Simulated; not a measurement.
BaP2Rh2:

```xyz
5
Lattice="-1.9750 1.9750 6.3954 1.9750 -1.9750 6.3954 1.9750 1.9750 -6.3954" Properties=species:S:1:pos:R:3 pbc="T T T"
Ba    0.0000    0.0000    0.0000
Rh    1.9750    0.0000    3.1977
Rh    0.0000    1.9750    3.1977
P     0.0000    0.0000    4.4649
P     0.0000    0.0000    8.3260
```

The cell is a database's computed one.

- Program: an electronic-structure code
- Task: relaxation of cell and atoms
- Functional: RPBE
- Dispersion: D3(BJ)
- Potentials or basis: built-in PAW
- Cutoff: 420 eV (not typed: the program's choice for these potentials)
- k mesh: 9 × 9 × 9
- Occupations: fermi-dirac, width 0.05 eV
- Spin: no spin polarisation

At the start: volume 19.96 Å³/atom.

Question: Where does the relaxation end?

Answer: It ends after 13 steps and the volume is 14.70 Å³/atom (-26.3 %); space group I4/mmm (No. 139, to 0.05 Å).

Step by step:
```tsv
step	energy change (eV)	largest force (eV/Å)	volume (Å³)
1	0.0000	0.5665	99.79
2	-1.4030	0.4148	87.89
3	-1.8694	0.3193	80.33
4	-2.0121	0.2511	77.68
5	-2.0581	0.2427	76.59
6	-2.2102	0.7191	74.09
7	-2.2774	0.2088	74.22
8	-2.2842	0.2200	72.98
9	-2.2971	0.0018	73.51
10	-2.2971	0.0002	73.51
11	-2.2918	0.0009	73.51
12	-2.2918	0.0001	73.51
13	-2.2918	0.0001	73.51
```

Final structure:
```
Ba Rh P
1.0
    -1.95840    1.95840    4.79167
     1.95840   -1.95840    4.79167
     1.95840    1.95840   -4.79167
Ba Rh P
1 2 2
Direct
  0.00000 0.00000 0.00000
  0.25000 0.75000 0.50000
  0.75000 0.25000 0.50000
  0.38472 0.38472 0.00000
  0.61528 0.61528 0.00000
```

Caveat: the volume moved by over 15 %; the plane-wave basis is chosen anew once the cell has moved, so the energies of steps on either side of that aren't comparable; pairwise dispersion overbinds metals, which lowers pressure and volume; the PAW data sets come from PBE, with cores solved anew for the run's functional, which leaves a small shift of forces and pressure.

Cost: the RPBE+D3(BJ) cell relaxation behind this (5 atoms in its input) needed 40 s of wall time on 2 threads of AMD EPYC 9R45 (Zen 5), with a peak memory of 0.63 GiB. Launch command: `dft run input.yaml --threads 2 --pin off --max-ram 5632MiB --backend cpu --events-out ev --progress --plain --runs-dir out`. The host was shared, and the program was a development build.
